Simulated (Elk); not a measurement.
## MnSb: Fourier components of the all-electron density

```yaml
crystal:
  lattice:
    - [0.00000, 2.79502, 2.79502]
    - [2.79502, 0.00000, 2.79502]
    - [2.79502, 2.79502, 0.00000]
  atoms:
    - { symbol: Mn, position: [0.00000, 0.00000, 0.00000] }
    - { symbol: Sb, position: [0.50000, 0.50000, 0.50000] }
```

Atoms are numbered in the order listed.

Conventional cell: a = 5.590 Å, b = 5.590 Å, c = 5.590 Å, α = 90.00°, β = 90.00°, γ = 90.00°. Mn (atom 1) has 6 Sb at 2.80 Å as nearest neighbours. Around Sb (atom 2) lie 6 Mn at 2.80 Å.

The cell is the one relaxed in the Materials Project (mp-1009217), not relaxed further here; entries there can be hypothetical.

Runs of this kind can end on a higher state of the open shell or of the magnetic order, so this needn't be the ground state of the method.

Spin–orbit coupling is left out, though it moves levels of the heavy atoms by tenths of an eV or more.

Computed with Elk 11.2.3 with local patches, DFT, PBE, all-electron APW+lo, Dirac cores, scalar-relativistic bands.

Sampling and basis: a Γ-centred 9×9×9 k mesh, Fermi–Dirac smearing of 0.0272 eV, R·Kmax = 8 on the mean sphere radius, lmax = 10, spin-polarised from start moments Mn1 up, ending with a cell moment of 3.84 μB; no run of a second program bears this one out, and levels, gaps and moments can depend on Elk's basis and start.

|F| is in electrons for the cell listed above (2 atoms), for atoms at rest (no thermal factor, no anomalous dispersion); h k l refer to that cell's reciprocal vectors, one member of each set of equal d and |F|. The magnetic column is the Fourier component of the spin density alone, without orbital moment.

(1) List the first reflections with d and |F|.

(2) What is F(000)?

## Answers

(1) 
| h k l | count | d (Å) | sin θ/λ (1/Å) | F modulus (e) | magnetic F modulus (μB) |
| --- | --- | --- | --- | --- | --- |
| 1 0 0 | 8 | 3.2274 | 0.155 | 23.13 | 3.015 |
| 1 0 1 | 6 | 2.7950 | 0.179 | 61.99 | 2.650 |
| 1 0 -1 | 12 | 1.9764 | 0.253 | 55.05 | 1.910 |
| 2 1 2 | 24 | 1.6855 | 0.297 | 19.72 | 1.485 |
| 0 2 0 | 8 | 1.6137 | 0.310 | 50.35 | 1.449 |
| 2 0 2 | 6 | 1.3975 | 0.358 | 46.88 | 1.058 |
| 1 3 1 | 24 | 1.2824 | 0.390 | 17.91 | 0.926 |
| 1 2 3 | 24 | 1.2500 | 0.400 | 43.80 | 0.850 |
| 3 3 2 | 24 | 1.1411 | 0.438 | 41.27 | 0.692 |
| 3 0 2 | 24 | 1.0758 | 0.465 | 16.54 | 0.538 |
| 3 0 0 | 8 | 1.0758 | 0.465 | 16.57 | 0.616 |
| 0 2 -2 | 12 | 0.9882 | 0.506 | 37.33 | 0.443 |
| 1 -2 2 | 48 | 0.9449 | 0.529 | 15.48 | 0.376 |
| 0 3 3 | 6 | 0.9317 | 0.537 | 35.79 | 0.278 |
| 1 4 1 | 24 | 0.9317 | 0.537 | 35.76 | 0.371 |
| 3 4 1 | 24 | 0.8839 | 0.566 | 34.41 | 0.237 |
| 3 -1 -1 | 24 | 0.8525 | 0.587 | 14.61 | 0.266 |
| 2 -2 -2 | 24 | 0.8427 | 0.593 | 33.21 | 0.202 |
| 4 4 4 | 8 | 0.8069 | 0.620 | 32.14 | 0.211 |
| 5 3 3 | 24 | 0.7828 | 0.639 | 13.88 | 0.167 |
| 4 0 3 | 24 | 0.7828 | 0.639 | 13.87 | 0.097 |
| 2 -1 -3 | 24 | 0.7752 | 0.645 | 31.21 | 0.135 |
| 5 4 3 | 48 | 0.7470 | 0.669 | 30.38 | 0.116 |
| 4 5 4 | 24 | 0.7278 | 0.687 | 13.28 | 0.121 |
| 3 -2 2 | 48 | 0.7278 | 0.687 | 13.27 | 0.069 |
| 0 4 4 | 6 | 0.6988 | 0.716 | 28.97 | 0.008 |
| 5 3 5 | 24 | 0.6829 | 0.732 | 12.75 | 0.049 |
| 4 3 -1 | 24 | 0.6779 | 0.738 | 28.36 | 0.008 |
| 5 1 0 | 24 | 0.6779 | 0.738 | 28.34 | 0.068 |
| 0 3 -3 | 12 | 0.6588 | 0.759 | 27.79 | 0.036 |

(2) The number of electrons in the cell, 76.

Cost: the Elk run behind this (2 atoms in its input) took 3.8 min on one thread (processor not recorded). Command: `OMP_NUM_THREADS=1 elk`.
